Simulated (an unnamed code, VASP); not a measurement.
Two plane-wave programs on ZnCu3

The input INCAR:

```
ALGO     = Normal         # electronic algorithm
EDIFF    = 1E-6           # SCF threshold, eV
ENCUT    = 520            # plane-wave cutoff, eV
GGA      = PS             # functional
ISIF     = 2              # what is computed and relaxed
ISMEAR   = 0              # smearing method
LASPH    = True           # aspherical terms in the spheres
LCHARG   = False          # write CHGCAR
LREAL    = False          # projectors in reciprocal space
LWAVE    = False          # write WAVECAR
NBANDS   = 30             # bands
NELM     = 100            # most SCF steps
PREC     = Accurate       # precision mode
SIGMA    = 0.1            # smearing width, eV
```

File KPOINTS:

```
k-points
0
Gamma
  18 18 6
```

Contents of POSCAR:

```
ZnCu3
1.0
    2.4985503879      0.0000000000      0.0000000000
   -1.2492751939      2.1638081085      0.0000000000
    0.0000000000      0.0000000000      8.9471246138
Zn Cu
1 3
Direct
    0.6666666700      0.3333333300      0.0000000000
    0.6666666700      0.3333333300      0.5000000000
    0.3333333300      0.6666666700      0.2793336015
    0.3333333300      0.6666666700      0.7206663985
```

Input for the unnamed code:

```yaml
crystal:
  lattice:
    - [2.4985503879, 0.0, 0.0]
    - [-1.2492751939, 2.1638081085, 0.0]
    - [0.0, 0.0, 8.9471246138]
  atoms:
    - { symbol: Zn, position: [0.66666667, 0.33333333, 0.0] }
    - { symbol: Cu, position: [0.66666667, 0.33333333, 0.5] }
    - { symbol: Cu, position: [0.33333333, 0.66666667, 0.2793336015] }
    - { symbol: Cu, position: [0.33333333, 0.66666667, 0.7206663985] }
basis:
  ecutwfc: 420
kpoints:
  mp_grid: { grid: [18, 18, 6] }
hamiltonian:
  xc: pbesol
scf:
  occupations: { method: gaussian, width: 0.1 }
output:
  forces: true
  stress: true
  eigenvalues: true
```

Alike in both runs: task single point; functional PBEsol; k mesh 18 × 18 × 6; occupations gaussian, width 0.1 eV; no spin polarisation.

|  | VASP | unnamed code |
| --- | --- | --- |
| version | VASP 6.6.1 | unnamed code |
| potentials or method | VASP PAW PBE potentials, release 64 (Zn, Cu) | scalar-relativistic, plane waves, PAW |
| plane-wave cutoff (eV) | 520 | 420 |
| valence electrons in the cell | 45 | 69 |

|  | VASP | unnamed code | unnamed code less VASP |
| --- | --- | --- | --- |
| gap on the k mesh at the Fermi level (eV) | none | none | - |
| pressure (GPa) | 3.4 | 2.9 | -0.55 |
| largest component of the traceless stress (GPa) | 6.17 | 6.07 | -0.107 |
| rms of the force components (eV/Å) | 0.410 | 0.407 | -0.0028 |

Atom by atom the forces differ by 0.003 eV/Å (rms over components). A gap of «none» marks a metal or a gap that the smearing closes. The functional is the same, so the differences come from potentials, cutoffs and numerics. The two sets of potentials don't hold the same shells in valence.

Caveats: the PAW data sets were made with another functional, which shifts forces and pressure a little (VASP).

Cost of the runs:

|  | unnamed code | VASP |
| --- | --- | --- |
| wall time | 34 s | not given |
| run on | 1 thread | 1 core |
| processor | not recorded | Intel Xeon Platinum 8488C (Sapphire Rapids) |
| launch command | `dft run input.yaml --threads 1 --pin off --max-ram 1331MiB --backend cpu --events-out ev --progress --plain --runs-dir out` | `mpirun -np 1 vasp_std > vasp.out` |

Each time is that of a single run on a shared host, so it is rough. A run may also have computed things that aren't shown. The unnamed code was a development build. These times show the scale of the cost.
